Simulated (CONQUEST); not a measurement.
# ZnSe (Stilleite) under changes of volume

One of the cells (22.757 Å³/atom); the others are scaled copies at fixed shape and fractional positions:

```
Se Zn
1.0
     4.00760    0.00000    0.00000
     0.00000    4.00760    0.00000
     0.00000    0.00000    5.66760
Se Zn
2 2
Direct
  0.00000 0.50000 0.25000
  0.50000 0.00000 0.75000
  0.00000 0.00000 0.00000
  0.50000 0.50000 0.50000
```

| Quantity | Value |
| --- | --- |
| Program | CONQUEST 1.3 |
| Functional | PBE |
| Potentials or basis | PseudoDojo NC PBE, DZ, grid of 40 × 40 × 60 points |
| k mesh | 7 × 7 × 5 |
| Occupations | fermi-dirac, width 0.05 eV |
| Spin | no spin polarisation |

```tsv
volume (Å³/atom)	energy over the lowest point (meV/atom)	pressure (GPa)	gap on the mesh (eV)
21.391	?	?	?
21.846	80.10	9.4	1.39
22.301	56.09	7.7	1.27
22.757	36.24	6.3	1.16
23.212	20.39	4.9	1.06
23.667	8.38	3.6	0.96
24.122	0.00	2.3	0.86
```

Question: What does the run at 21.391 Å³/atom give?

Answer: Energy over the lowest point 110.00 meV/atom; pressure 11.6 GPa; gap on the mesh 1.50 eV.

Worked out: A Birch-Murnaghan fit of order 3 (a polynomial in V^(-2/3)) to the other rows has no minimum within the range. It gives 108.44 meV/atom at 21.391 Å³/atom, against the run's 110.00, and -dE/dV = 10.8 GPa, against 11.6. A straight line through the other rows of the gap, of slope -5.31 eV per unit of ln V, extrapolates to 1.49 eV, against the run's 1.50.

Energies are extrapolated to zero smearing.

Caveats: the atomic basis is small; an odd mesh through Γ misses points on the zone boundary, where band edges often lie; the basis of atomic orbitals isn't converged, which shifts pressures, moduli and gaps; the run breaks the cell's symmetry a little (some runs). Spin-orbit coupling on Se is left out.

Run times: 7 timed runs behind this (PBE equation of state) took 25 to 33 s of wall time each (median 28 s), on one thread of Intel Xeon Platinum 8488C (Sapphire Rapids). Launch command: `Conquest`. The hosts were shared with other jobs, which can slow a run.
